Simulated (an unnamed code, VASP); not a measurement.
Zr2HC in VASP and in the unnamed code

```xyz
4
Lattice="3.3419 0.0000 0.0000 -1.6710 2.8942 0.0000 0.0000 0.0000 5.6291" Properties=species:S:1:pos:R:3 pbc="T T T"
Zr    0.0000    0.0000    4.3105
Zr    0.0000    1.9295    1.3213
H     0.0000    0.0000    2.1823
C     1.6710    0.9647    5.6055
```

The cell comes from a database or a generator and needn't be the stable form of this composition.

Alike in both runs: task single point; functional PBE; k mesh 8 × 8 × 4; occupations fermi-dirac, width 0.05 eV; no spin polarisation.

```csv
,VASP,unnamed code
version,VASP 6.6.1,unnamed code
potentials or method,"VASP PAW PBE potentials, release 64 (Zr_sv, H, C)","plane waves, PAW"
plane-wave cutoff (eV),520,520
valence electrons in the cell,29,29
```

|  | VASP | unnamed code | unnamed code less VASP |
| --- | --- | --- | --- |
| pressure (GPa) | -3.9 | -4.0 | -0.11 |
| largest component of the traceless stress (GPa) | 4.77 | 4.76 | -0.005 |
